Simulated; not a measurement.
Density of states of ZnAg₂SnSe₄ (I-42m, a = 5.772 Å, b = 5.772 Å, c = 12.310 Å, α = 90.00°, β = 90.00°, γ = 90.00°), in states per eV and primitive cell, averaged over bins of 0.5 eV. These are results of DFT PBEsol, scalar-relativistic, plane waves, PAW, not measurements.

Cutoff 420 eV; k points 8×8×8 on the computed 8-atom cell (Γ-centred); Gaussian smearing, width 0.10 eV; no spin polarisation.

The cell is relaxed at this level. The states (both spins) are summed by tetrahedra on a 12×12×12 mesh at the self-consistent density. Energies are bin centres; the table starts no lower than −8 eV and ends at 6 eV, or lower where the solved bands end.

The gap is zero at this level, with almost no states at the Fermi level.

```
E − E_F (eV) total Se 4p Ag 4d Zn 3d Sn 5p Ag 5s Sn 5s
       -7.70   4.00   1.30   0.09   0.61   0.00   0.02   1.65
       -7.20  15.62   0.62   0.06  14.72   0.05   0.03   0.04
       -6.70   4.38   0.24   0.05   3.74   0.00   0.01   0.25
       -6.20   0.00   0.00   0.00   0.00   0.00   0.00   0.00
       -5.70   3.41   1.87   0.52   0.01   0.13   0.05   0.01
       -5.20   2.69   1.46   0.61   0.01   0.27   0.16   0.00
       -4.70  10.75   4.47   5.01   0.09   0.68   0.35   0.01
       -4.20  17.39   5.75  10.35   0.17   0.42   0.46   0.03
       -3.70  11.49   2.40   8.25   0.12   0.25   0.20   0.04
       -3.20   8.60   2.23   5.38   0.08   0.35   0.24   0.04
       -2.70   5.69   2.69   2.03   0.08   0.44   0.10   0.04
       -2.20   7.33   3.90   2.55   0.06   0.27   0.07   0.02
       -1.70   5.93   3.57   1.73   0.05   0.12   0.09   0.03
       -1.20   4.54   2.99   1.14   0.04   0.06   0.06   0.02
       -0.70   4.71   3.27   1.14   0.03   0.05   0.03   0.01
       -0.20   1.50   1.10   0.34   0.01   0.01   0.00   0.00
        0.30   0.46   0.24   0.02   0.00   0.01   0.01   0.11
        0.80   2.22   1.18   0.08   0.01   0.07   0.07   0.55
        1.30   1.32   0.76   0.04   0.00   0.02   0.03   0.36
        1.80   0.59   0.09   0.01   0.00   0.27   0.01   0.00
        2.30   3.24   0.59   0.04   0.00   1.22   0.17   0.05
        2.80   4.95   0.95   0.04   0.00   1.81   0.61   0.07
        3.30   4.45   1.01   0.04   0.00   1.44   0.44   0.02
        3.80   3.39   0.76   0.02   0.00   0.67   0.57   0.01
        4.30   4.15   0.86   0.02   0.00   0.50   0.69   0.01
        4.80   4.31   0.66   0.02   0.00   0.38   0.89   0.01
        5.30   5.78   0.51   0.02   0.00   0.23   0.52   0.01
```

The columns after the total are the main Löwdin projections on the occupied valence shells of the potentials; 2 others are left out. The rest of the total lies in those, in shells that are empty in the free atom, which aren't projected, and between the atoms.

Whether ZnAg2SnSe4 exists in this form wasn't checked.

Run times: 5 timed runs behind this took 0.83 s to 7.3 min of wall time each (median 6.6 s), on 1 to 4 threads of Arm Neoverse V1 (where recorded). Of these: PBEsol single point, 7.3 min on 2 threads. Launch command of the longest: `dft run input.yaml --threads 2 --pin off --max-ram 5120MiB --backend cpu --events-out ev --progress --plain --runs-dir out`. Some hosts were shared, and the program was a development build.
